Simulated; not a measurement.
The calculation used DFT PBE, scalar-relativistic, plane waves, PAW. Settings: cutoff 420 eV, Γ-centred meshes spaced at most about 0.3 Å⁻¹, and about 0.25 Å⁻¹ or finer for metals (2π included), Gaussian smearing. No spin polarisation.

These are static total energies at zero pressure.

Compare these two cells of InGaAs₂, each relaxed at this level.

A.

```cif
data_structure
_symmetry_space_group_name_H-M 'P4/mmm'
_symmetry_Int_Tables_number 123
_cell_length_a 5.6342
_cell_length_b 5.6342
_cell_length_c 2.8068
_cell_angle_alpha 90.000
_cell_angle_beta 90.000
_cell_angle_gamma 90.000
_cell_volume 89.10
loop_
_atom_site_label
_atom_site_type_symbol
_atom_site_symmetry_multiplicity
_atom_site_Wyckoff_symbol
_atom_site_fract_x
_atom_site_fract_y
_atom_site_fract_z
_atom_site_occupancy
In1 In 1 d 0.50000 0.50000 0.50000 1
Ga1 Ga 1 b 0.00000 0.00000 0.50000 1
As1 As 2 e 0.50000 0.00000 0.50000 1
```

B.

```cif
data_structure
_symmetry_space_group_name_H-M 'P-4m2'
_symmetry_Int_Tables_number 115
_cell_length_a 4.2087
_cell_length_b 4.2087
_cell_length_c 6.0004
_cell_angle_alpha 90.000
_cell_angle_beta 90.000
_cell_angle_gamma 90.000
_cell_volume 106.29
loop_
_atom_site_label
_atom_site_type_symbol
_atom_site_symmetry_multiplicity
_atom_site_Wyckoff_symbol
_atom_site_fract_x
_atom_site_fract_y
_atom_site_fract_z
_atom_site_occupancy
In1 In 1 d 0.00000 0.00000 0.50000 1
Ga1 Ga 1 b 0.50000 0.50000 0.00000 1
As1 As 2 g 0.50000 0.00000 0.76927 1
```

Question: Which form is favoured at zero pressure, and by what margin per atom?

Answer: B is lower, by 0.38 eV/atom. A has space group P4/mmm (No. 123), 22.3 Å³/atom and no gap on its mesh; B has In and Ga ordered on zinc blende sites, space group P-4m2 (No. 115), 26.6 Å³/atom and no gap. The lower one is the more open, so pressure narrows the difference. In A, In is surrounded by 2 In at 2.81 Å and 4 As at 2.82 Å; Ga is surrounded by 2 Ga at 2.81 Å and 4 As at 2.82 Å; As is surrounded by 2 As at 2.81 Å, 2 Ga at 2.82 Å and 2 In at 2.82 Å. In B, In is surrounded by 4 As at 2.65 Å; Ga is surrounded by 4 As at 2.52 Å; As has 2 Ga at 2.52 Å and 2 In at 2.65 Å. Origin: A, invented; B, reached from a Materials Project cell.

The zero gap of P-4m2 may come from the functional, which often closes small gaps. Cells relaxed within their symmetry can be saddle points.
